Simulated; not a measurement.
Working through a G0W0 quasiparticle calculation of K2Se, space group Fm-3m

Program: the Python package of the program (0.2.0).

Typed at the interpreter:
```pycon
>>> import dft as az
>>> lattice = az.Lattice.of(
...     (0.0, 3.838, 3.838),
...     (3.838, 0.0, 3.838),
...     (3.838, 3.838, 0.0),
... )
>>> sites = [
...     ("K", (0.25, 0.25, 0.25)),
...     ("K", (0.75, 0.75, 0.75)),
...     ("Se", (0.0, 0.0, 0.0)),
... ]
>>> system = az.Crystal(lattice=lattice)
>>> for symbol, position in sites:
...     system = system.atom(symbol, position)
...
>>> [site.symbol for site in system.resolved().sites]
['K', 'K', 'Se']
>>> setup = (
...     system.calculation()
...     .basis(16 * az.Ha)
...     .kpoints(3, 3, 3)
...     .functional("pbesol")
...     .occupations("fixed")
...     .gw(empty_bands=40, screening_cutoff=100, quasiparticle_bands=("v3", "c1"))
... )
>>> events = []
>>> result = setup.session().plan().execute(on_event=events.append, runs_dir="gw_run")

>>> gw = next(e["data"] for e in events if e["event"] == "gw_qp")
>>> top = gw["frontier_bands"]["highest_filled_band"]
>>> for qp in gw["qp"]:
...     if qp["ik"] == 0:
...         print("band", qp["band"], "shift", round(qp["e_qp_ev"] - qp["eps_ks_ev"], 3), "eV, Z =", round(qp["z"], 3))
...
band 15 shift -0.657 eV, Z = 0.792
band 16 shift -0.657 eV, Z = 0.792
band 17 shift -0.657 eV, Z = 0.792
band 18 shift 0.635 eV, Z = 0.839
>>> for key, label in (("eps_ks_ev", "Kohn-Sham"), ("e_qp_ev", "G0W0")):
...     filled = max(qp[key] for qp in gw["qp"] if qp["band"] <= top)
...     empty = min(qp[key] for qp in gw["qp"] if qp["band"] > top)
...     print(f"{label} gap on the mesh: {empty - filled:.3f} eV")
...
Kohn-Sham gap on the mesh: 2.067 eV
G0W0 gap on the mesh: 3.358 eV
>>> print("static dielectric eigenvalues (RPA, this mesh):", [round(e, 3) for e in gw["screening"][0]["eps_tensor_eigenvalues"]])
static dielectric eigenvalues (RPA, this mesh): [3.202, 3.202, 3.202]
```

Reading the output:
- Energy and stress may still move on a finer k-point mesh.
- The structure is a deposited one; some such entries were measured under pressure or heat, so a shift against it needn't be the functional's error alone.
- Mesh, empty bands and screening cutoff are small, so the quasiparticle gap isn't converged, and it is read on the mesh points alone. Spin-orbit coupling is left out, which matters for heavy elements.
- It ran for 4.7 s on 1 thread of Intel(R) Xeon(R) 6975P-C (Granite Rapids) (shared host), peak memory 0.45 GiB.

(Lines on the test bed's own set-up are left out of the output.)
